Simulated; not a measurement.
B5W2: the effect of functional

B5W2:

```
W B
1.0
     1.50550    0.86920    6.97667
    -1.50550    0.86920    6.97667
     0.00000   -1.73840    6.97667
W B
2 5
Cartesian
  0.0000 0.0000 19.3603
  0.0000 0.0000 1.5698
  0.0000 0.0000 10.4650
  0.0000 0.0000 13.9603
  0.0000 0.0000 6.9697
  0.0000 0.0000 17.0370
  0.0000 0.0000 3.8930
```

Alike in all runs:

```yaml
Program: an electronic-structure code
Task: band structure
Potentials_or_basis: built-in PAW
k_mesh: 10 × 10 × 10
Occupations: fermi-dirac, width 0.05 eV
Spin: no spin polarisation
```

**Question.** One run gave: pressure 23.3 GPa; largest force 0.57 eV/Å. Which functional did it use?
A. RPBE
B. PBEsol
C. r2SCAN
D. PBE
E. LDA

**Answer.** C.

```tsv
functional	cutoff	pressure (GPa)	largest force (eV/Å)
LDA	420 eV	13.6	0.48
PBE	420 eV	28.0	0.51
PBEsol	420 eV	20.8	0.48
RPBE	420 eV	32.9	0.51
revPBE	420 eV	31.8	0.51
BLYP	420 eV	38.4	0.53
r2SCAN	500 eV	23.3	0.57
```

Caveats: the PAW data sets come from PBE, with cores solved anew for the run's functional, which leaves a small shift of forces and pressure (some runs); the potentials were made for another functional, which shifts forces and pressure (some runs); the pressure on the cell as given is tens of GPa (some runs).

Not every run made on this cell is shown here.

Wall times with 7 atoms in the input: PBE band structure, 4.2 s; RPBE band structure, 4.2 s; PBEsol band structure, 4.4 s; BLYP band structure, 4.7 s; LDA band structure, 5.1 s; revPBE band structure, 5.5 s; r2SCAN band structure, 9.1 s. They ran on 4 threads of Arm Neoverse V2. Each time covers all that its run computed. The hosts were shared, so the times are rough. The program was a development build.
